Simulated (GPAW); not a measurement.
Runs of GPAW 26.7.0 on TePb. Symmetry: Pm-3m, No. 221, cubic system. The conventional cell has a = 4.002 Å, b = 4.002 Å, c = 4.002 Å, α = 90.00°, β = 90.00°, γ = 90.00°. Pb (site symmetry m-3m) has 8 Te at 3.47 Å as nearest neighbours. Te (site symmetry m-3m) has 8 Pb at 3.47 Å as nearest neighbours. Measurements of this composition are mostly on another form, of space group No. 225.

| task | level | potentials or basis | spin | cell | k mesh | band path | band points | spin axis theta (degrees) | spin axis phi (degrees) | optimizer | gap on the mesh (eV) | pressure (GPa) | relaxed volume (Å³/atom) |
| --- | --- | --- | --- | --- | --- | --- | --- | --- | --- | --- | --- | --- | --- |
| band structure | r2SCAN | GPAW PAW data sets (gpaw-data 1.2.1), pw | SOC, no magnetisation | as given | 5 × 5 × 5 | GXMGRX,MR | 80 | 0 | 0 | - | - | -0.8 | - |
| relaxation of cell and atoms | PBEsol+D4 | PAW data sets generated in the run's folder for this functional, pw | off | relaxed | 7 × 7 × 7 | - | - | - | - | BFGS | none | 0.0 | 28.84 |
| band structure | r2SCAN | GPAW PAW data sets (gpaw-data 1.2.1), pw | off | as given | 7 × 7 × 7 | GXMGRX,MR | 100 | - | - | - | - | (a) | - |
| relaxation of cell and atoms | PBEsol+D3(BJ) | PAW data sets generated in the run's folder for this functional, pw | off | relaxed | 7 × 7 × 7 | - | - | - | - | BFGS | none | 0.0 | 28.01 |

Alike in all rows: cutoff (eV) 600; smearing fermi-dirac 0.05 eV.

Problem. Fill in the values left out.

Solution. (a) -0.4.

Caveats: the PAW data sets were made with another functional, which shifts forces and pressure a little (some runs); the real-space grid changes only in steps as the cell moves (some runs); pairwise dispersion overbinds metals, which lowers pressure and volume (some runs); spin-orbit coupling was added after a scalar SCF, so levels and gaps hold it while energy, forces, pressure and moments don't (some runs); this program's spin-orbit splittings come out too wide for heavy elements (some runs); spin-orbit coupling is left out, which moves the levels of the heavy elements (some runs).

A k mesh can miss the band edges, and rows without SOC leave out spin-orbit coupling on Pb, Te.

A gap of «none» marks a metal or a gap under the smearing width.

Runs at the PBE level aren't shown here.

Wall-clock times with 2 atoms in the input: PBEsol+D3(BJ) cell relaxation, 94 s; PBEsol+D4 cell relaxation, 1.8 min; r2SCAN band structure (2 runs), 3 to 4.1 min each. They ran on one thread of Arm Neoverse V1. This isn't a like-for-like benchmark. The hosts were shared with other jobs.
